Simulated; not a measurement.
**FeSb2 (Pnnm): which magnetic order lies lowest**

One table from this session's results is given with a row withheld; the runs are named, their logs left out.

Method: DFT PBE, scalar-relativistic, plane waves, PAW.

1 further run of the same task is left out (it didn't finish).

### The system as given

The structure is orthorhombic, space group Pnnm (No. 58). Conventional cell: a = 5.846 Å, b = 6.528 Å, c = 3.167 Å, α = 90.00°, β = 90.00°, γ = 90.00°. Around Fe (site symmetry 2/m) lie 6 Sb at 2.56 to 2.59 Å. Sb (site symmetry m) is surrounded by 3 Fe at 2.56 to 2.59 Å and 1 Sb at 2.93 Å.

As a file:

```xyz
6
Lattice="5.8462 0.0000 0.0000 0.0000 6.5282 0.0000 0.0000 0.0000 3.1668" Properties=species:S:1:pos:R:3 pbc="T T T"
Fe    0.0000    0.0000    0.0000
Fe    2.9231    3.2641    1.5834
Sb    1.1125    4.2171    0.0000
Sb    4.7337    2.3111    0.0000
Sb    4.0356    5.5752    1.5834
Sb    1.8106    0.9530    1.5834
```

An earlier run at PBE left this cell at 20.144 Å³/atom and 0.00 GPa (8×6×12 mesh).

The first run:

The input, input.yaml:

```yaml
crystal:
  lattice:
    - [5.8462392263, 0.0, 0.0]
    - [0.0, 6.528219224, 0.0]
    - [0.0, 0.0, 3.1668242052]
  atoms:
    - { symbol: Fe, position: [0.0, 0.0, 0.0], spin: 2.5 }
    - { symbol: Fe, position: [0.5, 0.5, 0.5], spin: -2.5 }
    - { symbol: Sb, position: [0.1902935797, 0.6459813456, 0.0] }
    - { symbol: Sb, position: [0.8097064203, 0.3540186544, 0.0] }
    - { symbol: Sb, position: [0.6902935797, 0.8540186544, 0.5] }
    - { symbol: Sb, position: [0.3097064203, 0.1459813456, 0.5] }
basis:
  ecutwfc: 420
  ecutrho_ratio: 4
kpoints:
  mp_grid: { grid: [8, 6, 12] }
hamiltonian:
  xc: pbe
scf:
  occupations: { method: gaussian, width: 0.05 }
  lower_state_search: "off"
output:
  forces: true
  stress: true
  eigenvalues: true
  populations: true
magnetization:
  spin_polarized: true
```

On the command line:

```bash
> dft run input.yaml --threads 8 --pin off --max-ram 22528MiB --backend cpu --events-out ev --progress --plain --runs-dir out
```

Steps of the session up to this table: Antiferromagnetic, in the cell as typed; Ferromagnetic, larger cell; Antiferromagnetic, propagation vector (0, 0, 1/2); No spin polarisation.

One table of the session follows, with a row left open; its other results are not shown here.

| order | above the lowest (meV/atom) | largest moment (μB) | pressure (GPa) |
| --- | --- | --- | --- |
| ferromagnetic | 0.8 | 0.00 | 0.0 |
| antiferromagnetic, in the cell as typed | ? | ? | ? |
| antiferromagnetic, propagation vector (0, 0, 1/2) | 0.0 | 0.49 | 0.4 |
| no spin polarisation | 0.8 | 0.00 | 0.0 |

Estimate the missing values for antiferromagnetic, in the cell as typed.

The run gave: above the lowest (meV/atom): 5.8; largest moment (μB): 1.21; pressure (GPa): 2.1. In the column «above the lowest (meV/atom)» it is the highest.

The first row is the run of the earlier session that started with parallel moments (-5816.5055 eV/atom).

Limits of these values: Only these orders were tried, at zero temperature; the one found in experiment may not be among them. Warnings in the runs' records: seeded moment not kept.

Wall-clock times with 6 to 12 atoms in the input, where recorded: PBE single point (4 runs), 4.4 s to 4.2 min each; PBE cell relaxation (2 runs), 2.6 to 7.4 min each. They ran on 8 threads of Intel Xeon Platinum 8488C (Sapphire Rapids). Each time covers all that its run computed. The hosts were shared with other jobs. The program was a development build.
